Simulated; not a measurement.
# Sb2Au (Fm-3m): settings compared

One crystal, Sb2Au, is run at these levels: LDA, PBE; tasks: relaxation of cell and atoms.

Program: an electronic-structure code. These are calculated values, not measurements. Logs are shortened: lines on timing, memory, paths and dates and some standing lists are left out, and cuts for length are marked.

## Step 1: Starting point

It takes space group Fm-3m (No. 225, cubic). Conventional cell: a = 6.656 Å, b = 6.656 Å, c = 6.656 Å, α = 90.00°, β = 90.00°, γ = 90.00°. Au (site symmetry m-3m) is surrounded by 8 Sb at 2.88 Å. Sb (site symmetry -43m) has 4 Au at 2.88 Å as nearest neighbours.

## Step 2: Relaxation of cell and atoms, LDA

Input file input.yaml:

```yaml
crystal:
  lattice:
    - [0.0, 3.328, 3.328]
    - [3.328, 0.0, 3.328]
    - [3.328, 3.328, 0.0]
  atoms:
    - { symbol: Au, position: [0.0, 0.0, 0.0] }
    - { symbol: Sb, position: [0.75, 0.75, 0.75] }
    - { symbol: Sb, position: [0.25, 0.25, 0.25] }
hamiltonian:
  xc: lda
  pseudopotentials: { kind: paw }
kpoints:
  mp_grid: { grid: [7, 7, 7] }
scf:
  occupations: { method: fermi_dirac, width: 0.05 }
output:
  forces: true
  stress: true
  eigenvalues: true
relax:
  f_tol: 0.01
  max_steps: 40
  cell: { stress_tol: 0.05 }
```

Potentials or basis: built-in PAW.

On the command line:

```sh
> dft run input.yaml --threads 2 --pin off --max-ram 5632MiB --backend cpu --events-out ev --progress --plain --runs-dir out
```

Log:

```text
Warning: RAYON_NUM_THREADS=2 ignored (pool sized by the plan → 2); use --threads N
Engine: dft, aarch64-unknown-linux-gnu
Pseudopotentials: kind: paw
Pseudopotential: Au, paw, valence charge 19, recommended cutoff 420 eV (normal), Au.paw
Pseudopotential: Sb, paw, valence charge 15, recommended cutoff 420 eV (normal), Sb.paw
Functional definition: SPW92
  exchange = slater_x
  correlation = pw_c
Crystal: 3 atoms, lattice volume = 73.719 Å³
Basis set: ecut = 420 eV, 1459 PW (Γ)
Bands: 30, of which v1, the nominal top of the filled ones, is band 25 counted from 1 (24 counted from 0)
Symmetry: 48 space group operations
Space group: Fm-3m (ITA 225), of the structure as read, at distance tolerance 4.2e-5 Å
k-points: 20 of 343
Non-local potential: Au, projectors of the file, l = 0: 3, l = 1: 2, l = 2: 2, l = 3: 1
Non-local potential: Sb, projectors of the file, l = 0: 2, l = 1: 2, l = 2: 2, l = 3: 2
PAW form: soft (Blöchl's): semilocal exchange-correlation on the pseudo side does not see the compensation charge
PAW frozen core: Au, regenerated for the run's functional, and the local potential with it (the file was generated under x = pbe(κ = 0.804, μ = 0.2195149727645171), c = pbe(β = 0.06672455060314922))
PAW frozen core: Sb, regenerated for the run's functional, and the local potential with it (the file was generated under x = pbe(κ = 0.804, μ = 0.2195149727645171), c = pbe(β = 0.06672455060314922))
PAW one-centre angular grid: Au, 590 points (default); XC on 64 Gauss nodes
PAW one-centre angular grid: Sb, 590 points (default); XC on 64 Gauss nodes
Initial density: superposition of atomic densities (neutral atoms: chi_scale 0, normalization atom), corrected by the library's trained network
Initial wavefunctions: pseudopotential atomic-orbital guess
Functional: x = slater, c = lda
SCF iter   1: F=—  HF=-25536.374457 eV  |F-HF|=—  |Δ(HF+E_count)|=         —  Δρ=8.47e-3  dr2=4.12e-2  ethr=1.77e-3  ⟨swp⟩=7.0  Hψ=2632  notcnv=0
preconditioner: auto → LDOS  [metal: Δε(μ)=0.049 eV  Ē_g=8.923 eV  σ=0.050 eV  W_gap=0.23  n_scr=14 (ndim 8)  ℏωp=19.8 eV  f_vac=0.038  D(μ)=1.76/eV (n_scr^D=14)  β→1.0]
SCF iter   2: F=—  HF=-25536.365266 eV  |F-HF|=—  |Δ(HF+E_count)|=   9.19e-3  Δρ=2.46e-3  dr2=3.59e-3  ethr=8.41e-5  ⟨swp⟩=3.0  Hψ=1307  notcnv=0  defer=7
SCF iter   3: F=—  HF=-25536.363640 eV  |F-HF|=—  |Δ(HF+E_count)|=   1.63e-3  Δρ=1.13e-3  dr2=6.85e-4  ethr=7.32e-6  ⟨swp⟩=2.0  Hψ=1096  notcnv=0  defer=7
SCF iter   4: F=—  HF=-25536.363413 eV  |F-HF|=—  |Δ(HF+E_count)|=   2.27e-4  Δρ=3.56e-4  dr2=6.72e-5  ethr=1.40e-6  ⟨swp⟩=3.0  Hψ=1168  notcnv=0  defer=7
SCF iter   5: F=—  HF=-25536.363381 eV  |F-HF|=—  |Δ(HF+E_count)|=   3.20e-5  Δρ=7.58e-5  dr2=3.76e-6  ethr=1.37e-7  ⟨swp⟩=2.0  Hψ=930  notcnv=0  defer=7
SCF iter   6: F=-25536.363380 eV  HF=-25536.363380 eV  |F-HF|=1.75e-8  |Δ(HF+E_count)|=   9.70e-7  Δρ=6.94e-6  dr2=2.59e-8  ethr=2.04e-10  ⟨swp⟩=6.2  Hψ=3147  notcnv=0
SCF 1 converged in 6 iterations: F = -25536.363380 eV  dr2 = 2.59e-8
relax step   1: F+E_penalty+E_count = -25536.36338004 eV  Δ(F+E_penalty+E_count) = +0.000e0 eV  max|allowed force component| = 2.467e-17 eV/Å  Δτ_max = 0.0000 Å  P = +2.993 GPa  Ω = 73.719 Å³  (6 SCF iters, dr2 threshold 1.00e-7 eV, accepted)
Crystal: 3 atoms, lattice volume = 79.394 Å³
Basis set: ecut = 420 eV, 1471 PW (Γ)
Initial density: handed on by an earlier stage of this run
Initial wavefunctions: those handed on with the density
iter 1 solved again at ethr=2.18e-4 eV; its pass at ethr=3.10e-3 eV (dr2=1.07e-1 eV) is discarded
SCF iter   1: F=—  HF=-25536.372796 eV  |F-HF|=—  |Δ(HF+E_count)|=         —  Δρ=8.02e-3  dr2=1.08e-1  ethr=2.18e-4  ⟨swp⟩=1.0  Hψ=3072  notcnv=0
preconditioner: auto → LDOS  [metal: Δε(μ)=0.006 eV  Ē_g=8.630 eV  σ=0.050 eV  W_gap=0.03  n_scr=14 (ndim 8)  ℏωp=19.1 eV  f_vac=0.055  D(μ)=1.91/eV (n_scr^D=14)  β→1.0]
SCF iter   2: F=—  HF=-25536.347477 eV  |F-HF|=—  |Δ(HF+E_count)|=   2.53e-2  Δρ=3.03e-3  dr2=5.10e-3  ethr=2.18e-4  ⟨swp⟩=2.0  Hψ=875  notcnv=0
SCF iter   3: F=—  HF=-25536.346250 eV  |F-HF|=—  |Δ(HF+E_count)|=   1.23e-3  Δρ=1.70e-3  dr2=2.26e-3  ethr=1.04e-5  ⟨swp⟩=2.0  Hψ=1266  notcnv=0
SCF iter   4: F=—  HF=-25536.345681 eV  |F-HF|=—  |Δ(HF+E_count)|=   5.69e-4  Δρ=4.17e-4  dr2=1.64e-4  ethr=4.62e-6  ⟨swp⟩=2.0  Hψ=706  notcnv=0
SCF iter   5: F=—  HF=-25536.345647 eV  |F-HF|=—  |Δ(HF+E_count)|=   3.36e-5  Δρ=7.43e-5  dr2=4.05e-6  ethr=3.34e-7  ⟨swp⟩=2.0  Hψ=751  notcnv=0
SCF iter   6: F=-25536.345646 eV  HF=-25536.345646 eV  |F-HF|=2.77e-8  |Δ(HF+E_count)|=   1.05e-6  Δρ=1.02e-5  dr2=4.88e-8  ethr=6.12e-10  ⟨swp⟩=5.5  Hψ=2936  notcnv=0
SCF 2 converged in 6 iterations: F = -25536.345646 eV  dr2 = 4.88e-8
relax step   2: F+E_penalty+E_count = -25536.34564615 eV  Δ(F+E_penalty+E_count) = +1.773e-2 eV  max|allowed force component| = 3.392e-17 eV/Å  Δτ_max = 0.0000 Å  P = -3.440 GPa  Ω = 79.394 Å³  energy of the carried Pulay correction = -1.440e-3 eV  (6 SCF iters, dr2 threshold 3.00e-7 eV, rejected (line search))
Crystal: 3 atoms, lattice volume = 76.255 Å³
iter 1 solved again at ethr=6.09e-5 eV; its pass at ethr=3.10e-3 eV (dr2=2.98e-2 eV) is discarded
SCF iter   1: F=—  HF=-25536.391115 eV  |F-HF|=—  |Δ(HF+E_count)|=         —  Δρ=4.41e-3  dr2=3.01e-2  ethr=6.09e-5  ⟨swp⟩=1.0  Hψ=2971  notcnv=0
preconditioner: auto → LDOS  [metal: Δε(μ)=0.054 eV  Ē_g=8.706 eV  σ=0.050 eV  W_gap=0.25  n_scr=14 (ndim 8)  ℏωp=19.5 eV  f_vac=0.044  D(μ)=1.78/eV (n_scr^D=14)  β→1.0]
SCF iter   2: F=—  HF=-25536.384179 eV  |F-HF|=—  |Δ(HF+E_count)|=   6.94e-3  Δρ=1.59e-3  dr2=1.30e-3  ethr=6.09e-5  ⟨swp⟩=2.0  Hψ=869  notcnv=0
SCF iter   3: F=—  HF=-25536.383841 eV  |F-HF|=—  |Δ(HF+E_count)|=   3.38e-4  Δρ=8.28e-4  dr2=4.98e-4  ethr=2.65e-6  ⟨swp⟩=2.0  Hψ=1091  notcnv=0
SCF iter   4: F=—  HF=-25536.383711 eV  |F-HF|=—  |Δ(HF+E_count)|=   1.30e-4  Δρ=2.72e-4  dr2=6.42e-5  ethr=1.02e-6  ⟨swp⟩=2.0  Hψ=701  notcnv=0
SCF iter   5: F=—  HF=-25536.383696 eV  |F-HF|=—  |Δ(HF+E_count)|=   1.51e-5  Δρ=6.21e-5  dr2=3.11e-6  ethr=1.31e-7  ⟨swp⟩=2.0  Hψ=730  notcnv=0
SCF iter   6: F=—  HF=-25536.383707 eV  |F-HF|=—  |Δ(HF+E_count)|=   1.11e-5  Δρ=8.04e-6  dr2=4.15e-8  ethr=6.36e-9  ⟨swp⟩=2.5  Hψ=958  notcnv=0
SCF iter   7: F=—  HF=-25536.383707 eV  |F-HF|=—  |Δ(HF+E_count)|=   1.30e-8  Δρ=3.93e-7  dr2=8.26e-11  ethr=8.48e-11  ⟨swp⟩=2.0  Hψ=1085  notcnv=0
SCF iter   8: F=-25536.383707 eV  HF=-25536.383707 eV  |F-HF|=3.64e-12  |Δ(HF+E_count)|=  7.28e-12  Δρ=7.42e-8  dr2=2.82e-12  ethr=1.00e-12  ⟨swp⟩=6.2  Hψ=2571  notcnv=0
SCF 3 converged in 8 iterations: F = -25536.383707 eV  dr2 = 2.82e-12
relax step   3: F+E_penalty+E_count = -25536.38370715 eV  Δ(F+E_penalty+E_count) = -2.033e-2 eV  max|allowed force component| = 2.467e-17 eV/Å  Δτ_max = 0.0000 Å  P = -0.235 GPa  Ω = 76.255 Å³  energy of the carried Pulay correction = -6.568e-4 eV  (8 SCF iters, accepted)
Crystal: 3 atoms, lattice volume = 76.064 Å³
iter 1 solved again at ethr=2.01e-7 eV; its pass at ethr=3.10e-3 eV (dr2=9.87e-5 eV) is discarded
SCF iter   1: F=—  HF=-25536.383934 eV  |F-HF|=—  |Δ(HF+E_count)|=         —  Δρ=2.76e-4  dr2=1.17e-4  ethr=2.01e-7  ⟨swp⟩=2.0  Hψ=2872  notcnv=0
preconditioner: auto → LDOS  [metal: Δε(μ)=0.047 eV  Ē_g=8.771 eV  σ=0.050 eV  W_gap=0.22  n_scr=14 (ndim 8)  ℏωp=19.5 eV  f_vac=0.047  D(μ)=1.82/eV (n_scr^D=14)  β→1.0]
SCF iter   2: F=—  HF=-25536.383907 eV  |F-HF|=—  |Δ(HF+E_count)|=   2.72e-5  Δρ=1.02e-4  dr2=5.41e-6  ethr=2.01e-7  ⟨swp⟩=2.0  Hψ=766  notcnv=0
SCF iter   3: F=—  HF=-25536.383905 eV  |F-HF|=—  |Δ(HF+E_count)|=   1.43e-6  Δρ=5.60e-5  dr2=2.27e-6  ethr=1.10e-8  ⟨swp⟩=2.0  Hψ=1091  notcnv=0
SCF iter   4: F=—  HF=-25536.383905 eV  |F-HF|=—  |Δ(HF+E_count)|=   5.87e-7  Δρ=1.47e-5  dr2=1.89e-7  ethr=4.63e-9  ⟨swp⟩=2.0  Hψ=804  notcnv=0
SCF iter   5: F=-25536.383905 eV  HF=-25536.383905 eV  |F-HF|=5.29e-9  |Δ(HF+E_count)|=   4.50e-8  Δρ=2.81e-6  dr2=5.77e-9  ethr=2.82e-10  ⟨swp⟩=4.5  Hψ=1888  notcnv=0
SCF 4 converged in 5 iterations: F = -25536.383905 eV  dr2 = 5.77e-9
relax step   4: F+E_penalty+E_count = -25536.38390452 eV  Δ(F+E_penalty+E_count) = -1.974e-4 eV  max|allowed force component| = 7.170e-17 eV/Å  Δτ_max = 0.0000 Å  P = -0.014 GPa  Ω = 76.064 Å³  energy of the carried Pulay correction = -6.082e-4 eV  (5 SCF iters, dr2 threshold 1.38e-7 eV, accepted)
Initial wavefunctions: pseudopotential atomic-orbital guess (no wavefunctions were taken with the density)
iter 1 solved again at ethr=5.88e-8 eV; its pass at ethr=3.10e-3 eV (dr2=2.88e-5 eV) is discarded
SCF iter   1: F=—  HF=-25536.384474 eV  |F-HF|=—  |Δ(HF+E_count)|=         —  Δρ=1.76e-4  dr2=6.47e-7  ethr=5.88e-8  ⟨swp⟩=3.9  Hψ=4176  notcnv=0
preconditioner: auto → LDOS  [metal: Δε(μ)=0.046 eV  Ē_g=8.774 eV  σ=0.050 eV  W_gap=0.22  n_scr=14 (ndim 8)  ℏωp=19.5 eV  f_vac=0.047  D(μ)=1.83/eV (n_scr^D=14)  β→1.0]
SCF iter   2: F=—  HF=-25536.384487 eV  |F-HF|=—  |Δ(HF+E_count)|=   1.36e-5  Δρ=9.24e-6  dr2=4.34e-8  ethr=1.32e-9  ⟨swp⟩=2.0  Hψ=1051  notcnv=0
SCF iter   3: F=—  HF=-25536.384487 eV  |F-HF|=—  |Δ(HF+E_count)|=   1.43e-8  Δρ=4.64e-6  dr2=1.23e-8  ethr=8.85e-11  ⟨swp⟩=2.0  Hψ=1091  notcnv=0
SCF iter   4: F=—  HF=-25536.384487 eV  |F-HF|=—  |Δ(HF+E_count)|=   4.22e-9  Δρ=1.55e-6  dr2=1.34e-9  ethr=2.52e-11  ⟨swp⟩=3.0  Hψ=1179  notcnv=0
SCF iter   5: F=—  HF=-25536.384487 eV  |F-HF|=—  |Δ(HF+E_count)|=  5.42e-10  Δρ=2.69e-7  dr2=4.09e-11  ethr=2.74e-12  ⟨swp⟩=2.0  Hψ=1054  notcnv=0
SCF iter   6: F=-25536.384487 eV  HF=-25536.384487 eV  |F-HF|=0.00e0  |Δ(HF+E_count)|=  1.46e-11  Δρ=2.08e-8  dr2=2.01e-13  ethr=1.00e-12  ⟨swp⟩=6.0  Hψ=2643  notcnv=0
SCF 5 converged in 6 iterations: F = -25536.384487 eV  dr2 = 2.01e-13
relax step   5: F+E_penalty+E_count = -25536.38448715 eV  Δ(F+E_penalty+E_count) = -5.826e-4 eV  max|allowed force component| = 8.327e-17 eV/Å  Δτ_max = 0.0000 Å  P = -0.020 GPa  Ω = 76.064 Å³  stress off target by 1.99e-2 GPa  SCF on the basis re-selected at this cell (its energy is not comparable with the rows above)  (6 SCF iters)
basis re-selected at this cell: Δ(F+E_penalty+E_count) = -5.826e-4 eV, ΔP = -0.006 GPa vs the last step (what re-selecting the basis moved, of the pressure what is left beyond the Pulay correction that the steps carried, after the strain that the cell walked since its last selection, with what the two solves' SCF thresholds leave and, on support functions, any second-order correction that the steps lacked; it is no measure of the basis error at this ecutwfc). This SCF's stress stands 1.99e-2 GPa from its target on what of the cell is left free (relax.cell.stress_tol is 5.00e-2 GPa) and its largest allowed force component is 8.33e-17 eV/Å (relax.f_tol is 1.00e-2 eV/Å): within both
SCF converged after 6 iterations
Free energy (F): -25536.384487 eV
Harris-Foulkes:  -25536.384487 eV  (|F-HF|=0.00e0)
Internal energy: -25536.371046 eV  (E = F + TS)
E sigma→0 (E₀):  -25536.377767 eV
Entropy (-TS):   -0.013441 eV (-4.480 meV/atom)
Fermi energy:    12.754714 eV
--- Per-component energies (eV) ---
  E_band       = -642.236380
  E_kinetic    = 1022.274766
  E_local      = -5568.096198  (includes V_loc(G=0)·N_el)
  E_nonlocal   = 810.862989
  E_hartree    = 2458.459190
  E_xc         = -503.982246
  E_vxc        = -471.547676  (∫ρ·V_xc dr)
  E_paw        = -18273.604514  (= ΣΔE_a)
  E_vpaw       = -1352.649955  (= ΣTr[D̂ρ^β])
  E_aug_tail   = 0.001274  (compensation charges beyond the density's cutoff)
  E_ewald      = -5483.926671
  E_core_change = 1.640365  (= ΣΔE_core)
  E_smearing   = -0.013441  (= −TS)
  E_closure    = -0.000000  (closes the sum)
  Σ components = -25536.384487   (vs F -25536.384487, Δ=0.00e0)
--- Forces (eV/Å), atoms counted from 1 ---
  atom   1  Au     0.00000000    -0.00000000     0.00000000
  atom   2  Sb     0.00000000     0.00000000     0.00000000
  atom   3  Sb    -0.00000000    -0.00000000    -0.00000000
  max |Σ_I F_I| component: 8.33e-17 eV/Å
--- Stress (GPa, compression-positive) ---
       -0.019891      -0.000000      -0.000000
        0.000000      -0.019891      -0.000000
       -0.000000      -0.000000      -0.019891
  P = ⅓ Tr σ = -0.0199 GPa (-0.199 kbar)
--- Band table (eV; the first three rows and the last of 20) ---
  k-point 0: bands = ["-94.0277", "-45.3337", "-45.3337", "-45.3337", "-16.7407", "-16.7407", "-16.7042", "-16.7042", "-16.7042", "-16.6638", "-16.6638", "-16.6638", "-16.6261", "-16.6261", "-0.0300", "5.7671", "6.3414", "6.3414", "6.3414", "7.5873", "7.5873", "12.4831", "12.4831", "12.4831", "13.3118", "13.3118", "13.3118", "14.0493", "15.4459", "15.4459"]
  k-point 1: bands = ["-94.0277", "-45.3338", "-45.3337", "-45.3337", "-16.7350", "-16.7350", "-16.7028", "-16.7021", "-16.7021", "-16.6657", "-16.6657", "-16.6655", "-16.6318", "-16.6318", "0.1655", "4.8195", "6.4158", "6.4158", "7.3274", "7.5625", "7.5625", "10.8529", "11.9716", "11.9716", "12.8193", "13.3384", "13.3384", "14.9333", "15.9243", "15.9243"]
  k-point 2: bands = ["-94.0277", "-45.3338", "-45.3338", "-45.3338", "-16.7192", "-16.7192", "-16.6981", "-16.6963", "-16.6963", "-16.6711", "-16.6711", "-16.6707", "-16.6478", "-16.6478", "0.7276", "3.7486", "6.5800", "6.5800", "7.5441", "7.5441", "7.9403", "9.6104", "11.1625", "11.1625", "12.1272", "13.1570", "13.1570", "15.5551", "17.1510", "17.1510"]
  k-point 19: bands = ["-94.0277", "-45.3339", "-45.3338", "-45.3338", "-16.7157", "-16.7115", "-16.6986", "-16.6928", "-16.6841", "-16.6819", "-16.6750", "-16.6706", "-16.6560", "-16.6508", "2.5414", "2.5745", "5.8773", "6.6500", "7.1976", "7.4767", "7.5515", "7.8317", "8.9853", "11.3555", "12.7687", "14.8366", "15.5299", "16.5577", "16.9305", "20.1257"]
--- Relaxed structure (4 steps of the walk, 3 accepted, 1 SCFs on fresh bases) ---
  F+E_penalty+E_count = -25536.38448715 eV   max|allowed force component| = 8.327e-17 eV/Å   (the final SCF, on the basis selected at the relaxed cell)
  cell:  # Å, volume = 76.0643 Å³
    - [1.2897660458266965e-34, 3.3629227498384253, 3.3629227498384253]
    - [3.3629227498384253, 3.0572232197373543e-34, 3.3629227498384253]
    - [3.3629227498384253, 3.3629227498384253, 2.054071850761035e-34]
  atoms:
    - { symbol: Au, position: [-1.454297498132702e-35, 1.3739218160251952e-35, -7.535220197578706e-38] }
    - { symbol: Sb, position: [0.7500000000000001, 0.7500000000000001, 0.7500000000000001] }
    - { symbol: Sb, position: [0.25000000000000006, 0.25000000000000006, 0.25000000000000006] }
```

It took 6.2 s on 2 threads of Arm Neoverse V2, shared host; peak memory 0.36 GiB.

Results:

```
Free energy                            : -25536.3845 eV
Relaxed volume                         : 25.35 Å³/atom
Relaxed cell                           : a = 4.756 Å, b = 4.756 Å, c = 4.756 Å, α = 60.00°, β = 60.00°, γ = 60.00°
Space group after relaxing (to 0.05 Å) : Fm-3m (No. 225)
Energy gained by relaxing              : 7.0 meV/atom
Ionic steps                            : 4
Pressure after relaxing                : 0.0 GPa
Band gap on the k mesh                 : none (metal or under the smearing width)
```

The path:
| step | energy change (eV) | largest force (eV/Å) | volume (Å³) |
| --- | --- | --- | --- |
| 1 | 0.0000 | 0.0000 | 73.72 |
| 2 | -0.0203 | 0.0000 | 76.25 |
| 3 | -0.0205 | 0.0000 | 76.06 |
| 4 | -0.0211 | 0.0000 | 76.06 |

Final structure:
```
CELL_PARAMETERS angstrom
0.00000 3.36292 3.36292
3.36292 0.00000 3.36292
3.36292 3.36292 0.00000
ATOMIC_POSITIONS crystal
Au 0.00000 0.00000 0.00000
Sb 0.75000 0.75000 0.75000
Sb 0.25000 0.25000 0.25000
```

Levels at points of the mesh, in eV from the Fermi level:
```tsv
k point	band 20	band 21	band 22	band 23	band 24	band 25	band 26	band 27	band 28	band 29
(0.00, 0.00, 0.00)	-5.17	-5.17	-0.27	-0.27	-0.27	0.56	0.56	0.56	1.29	2.69
```

Caveat: the plane-wave basis is chosen anew once the cell has moved, so the energies of steps on either side of that aren't comparable; the PAW data sets come from PBE, with cores solved anew for the run's functional, which leaves a small shift of forces and pressure.

## Step 3: Relaxation of cell and atoms, PBE

Changes to input.yaml since step 2:

```diff
@@ -10,3 +10,3 @@
 hamiltonian:
-  xc: lda
+  xc: pbe
   pseudopotentials: { kind: paw }
```

Potentials or basis: built-in PAW.

On the command line:

```sh
> dft run input.yaml --threads 2 --pin off --max-ram 5632MiB --backend cpu --events-out ev --progress --plain --runs-dir out
```

Wall time 6.7 s (2 threads of Arm Neoverse V2, shared host); peak memory 0.39 GiB.

Results (log left out):

* Free energy: -26118.1257 eV
* Relaxed volume: 27.19 Å³/atom
* Relaxed cell: a = 4.868 Å, b = 4.868 Å, c = 4.868 Å, α = 60.00°, β = 60.00°, γ = 60.00°
* Space group after relaxing (to 0.05 Å): Fm-3m (No. 225)
* Energy gained by relaxing: 68.1 meV/atom
* Ionic steps: 5
* Pressure after relaxing: 0.0 GPa
* Band gap on the k mesh: none (metal or under the smearing width)

The path:
```tsv
step	energy change (eV)	largest force (eV/Å)	volume (Å³)
1	0.0000	0.0000	73.72
2	-0.1706	0.0000	85.03
3	-0.2013	0.0000	82.17
4	-0.2026	0.0000	81.56
5	-0.2042	0.0000	81.56
```

Final structure:
```cif
data_structure
_symmetry_space_group_name_H-M 'P 1'
_symmetry_Int_Tables_number 1
_cell_length_a 4.8678
_cell_length_b 4.8678
_cell_length_c 4.8678
_cell_angle_alpha 60.000
_cell_angle_beta 60.000
_cell_angle_gamma 60.000
_cell_volume 81.56
loop_
_atom_site_label
_atom_site_type_symbol
_atom_site_fract_x
_atom_site_fract_y
_atom_site_fract_z
_atom_site_occupancy
Au1 Au 0.00000 0.00000 0.00000 1
Sb1 Sb 0.75000 0.75000 0.75000 1
Sb2 Sb 0.25000 0.25000 0.25000 1
```

Levels at points of the mesh, in eV from the Fermi level:
```
           k point  band 22  band 23  band 24  band 25  band 26  band 27
(0.00, 0.00, 0.00)    -0.27    -0.27    -0.27     0.64     0.64     0.64
```

Caveat: the plane-wave basis is chosen anew once the cell has moved, so the energies of steps on either side of that aren't comparable.
